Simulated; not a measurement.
# Calculated with an electronic-structure code: BiIO, single run

Launch command:

```bash
dft run input.yaml --threads 1 --pin off --max-ram 2560MiB --backend cpu --events-out ev --progress --plain --runs-dir out
```

input.yaml:

```yaml
crystal:
  lattice:
    - [3.95134564, 0.0, 0.0]
    - [0.0, 3.95134564, 0.0]
    - [0.0, 0.0, 9.05190323]
  atoms:
    - { symbol: Bi, position: [0.0, 0.5, 0.132] }
    - { symbol: Bi, position: [0.5, 0.0, 0.868] }
    - { symbol: O, position: [0.0, 0.0, 0.0] }
    - { symbol: O, position: [0.5, 0.5, 0.0] }
    - { symbol: I, position: [0.0, 0.5, 0.668] }
    - { symbol: I, position: [0.5, 0.0, 0.332] }
  symmetry: { tolerance: 0.0003 }
kpoints:
  mp_grid: { grid: [5, 5, 2], shift: [0, 0, 0] }
magnetization:
  spin_polarized: false
scf:
  occupations: { method: methfessel_paxton, width: 0.0191 }
  algorithm: direct_min
hamiltonian:
  pseudopotentials: { kind: paw }
  xc: r2scan
basis:
  ecutwfc: 500
output:
  forces: true
  stress: true
  eigenvalues: true
```

Origin of the cell: a database entry, scaled a little.

Output (shortened):

```
SCF iter   1: F=—  HF=-41016.206206 eV  Δρ=5.97e-3  dr2=5.49e-2  dr2_τ=1.22e-1
SCF iter   2: F=—  HF=-41016.291143 eV  Δρ=2.82e-3  dr2=7.98e-3  dr2_τ=8.20e-4  defer=8
SCF iter   3: F=—  HF=-41016.289591 eV  Δρ=5.25e-4  dr2=1.18e-3  dr2_τ=1.02e-5  defer=4
SCF iter   4: F=—  HF=-41016.289364 eV  Δρ=2.51e-4  dr2=9.42e-5  dr2_τ=3.78e-6  defer=3
SCF iter   5: F=—  HF=-41016.289327 eV  Δρ=1.96e-5  dr2=3.71e-7  dr2_τ=2.44e-8  defer=3
SCF iter   6: F=—  HF=-41016.289328 eV  Δρ=7.16e-6  dr2=9.05e-8  dr2_τ=1.53e-9  defer=2
SCF iter   7: F=—  HF=-41016.289328 eV  Δρ=1.89e-6  dr2=5.44e-9  dr2_τ=1.44e-10  defer=3
SCF iter   8: F=-41016.289328 eV  HF=-41016.289328 eV  S|Δr|=    0.00e0  Δρ=4.70e-7  dr2=5.10e-10  dr2_τ=4.08e-11  defer=2
SCF 1 converged in 8 iterations: F = -41016.289328 eV  dr2 = 5.10e-10
SCF converged after 8 iterations
Stability not checked: this state was not tested for a lower state beside it, because cold or Methfessel-Paxton smearing, or corrected tetrahedra, fill the levels in a way that the test cannot read (fill_not_monotonic; […]
Free energy (F): -41016.289328 eV
Harris-Foulkes:  -41016.289328 eV  (|F-HF|=3.42e-10)
Internal energy: -41016.289328 eV  (E = F + TS)
E sigma→0 (E₀):  -41016.289328 eV
Fermi energy:    9.719435 eV
--- Per-component energies (eV) ---
  E_band       = -916.036029
  E_kinetic    = 1334.133297
  E_local      = -7872.239326  (includes V_loc(G=0)·N_el)
  E_nonlocal   = 1045.562771
  E_hartree    = 3427.038643
  E_xc         = -674.805036
  E_vxc        = -807.955265  (∫ρ·V_xc dr)
  E_paw        = -31373.976629  (= ΣΔE_a)
  E_vpaw       = -1520.097693  (= ΣTr[D̂ρ^β])
  E_aug_tail   = 0.001456  (compensation charges beyond the density's cutoff)
  E_vtau       = 50.482911  (kinetic-family band-sum trace: ∫τ·v_τ [+ j·A + Jᵃ·Aᵃ] dr)
  E_ewald      = -6903.837821
  E_core_change = 1.833319  (= ΣΔE_core)
  E_smearing   = -0.000000  (= −TS)
  Σ components = -41016.289328   (vs F -41016.289328, Δ=0.00e0)
--- Forces (eV/Å), atoms counted from 1 ---
  atom   1  Bi     0.000000     0.000000     0.502732
  atom   2  Bi     0.000000     0.000000    -0.502732
  atom   3  O      0.000000     0.000000    -0.000000
  atom   4  O      0.000000     0.000000     0.000000
  atom   5  I      0.000000     0.000000    -0.172756
  atom   6  I      0.000000     0.000000     0.172756
  max |Σ_I F_I| component: 0.00e0 eV/Å
--- Stress (GPa, compression-positive) ---
        4.471915       0.000000       0.000000
        0.000000       4.471915       0.000000
        0.000000       0.000000       4.179359
  P = ⅓ Tr σ = 4.3744 GPa (43.744 kbar)
```

Caveats: no spin-orbit coupling, though heavy elements are present.

The run took 39 s on 1 thread of Intel(R) Xeon(R) Platinum 8488C (Sapphire Rapids) (shared host), peak memory 0.8 GiB, from the program's own first density.
